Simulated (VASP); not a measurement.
YbB6 in VASP: the effect of functional

The system is YbB6.

```
CELL_PARAMETERS angstrom
4.14440 0.00000 0.00000
0.00000 4.14440 0.00000
0.00000 0.00000 4.14440
ATOMIC_POSITIONS crystal
Yb 0.00000 0.00000 0.00000
B 0.50000 0.50000 0.79300
B 0.50000 0.50000 0.20700
B 0.50000 0.79300 0.50000
B 0.79300 0.50000 0.50000
B 0.50000 0.20700 0.50000
B 0.20700 0.50000 0.50000
```

Alike in all runs:

| Quantity | Value |
| --- | --- |
| Program | VASP 6.6.1 |
| Task | band structure |
| Potentials or basis | VASP PAW PBE potentials, release 64 (Yb, B) |
| Cutoff | 520 eV |
| k mesh | 5 × 5 × 5 |
| Occupations | fermi-dirac, width 0.05 eV |
| Spin | collinear spin, ferromagnetic start |
| Starting moments | [1.0, 0.0, 0.0, 0.0, 0.0, 0.0, 0.0] μB |

| functional | pressure (GPa) | largest force (eV/Å) |
| --- | --- | --- |
| PBE | ? | ? |
| PBEsol | -3.1 | 1.68 |
| RPBE | 3.4 | 1.77 |
| revPBE | 2.3 | 1.75 |
| AM05 | -2.7 | 1.66 |
| r2SCAN | -1.8 | 1.66 |

Question: What does the run with functional PBE give?

Answer: Pressure -0.2 GPa; largest force 1.67 eV/Å.

Caveats: the PAW data sets were made with another functional, which shifts forces and pressure a little (some runs); forces of over 1 eV/Å show positions far from the minimum, so gaps and moduli don't describe the material at rest (some runs).

Wall time of the runs with 7 atoms in the input: revPBE band structure, 5.1 min; AM05 band structure, 5.1 min; PBEsol band structure, 5.4 min; RPBE band structure, 5.9 min; PBE band structure, 6.3 min; r2SCAN band structure, 13 min. They ran on one MPI rank of AMD EPYC 9R45 (Zen 5). The times give a sense of scale, and aren't a controlled comparison. The hosts were shared with other jobs, which can slow a run.
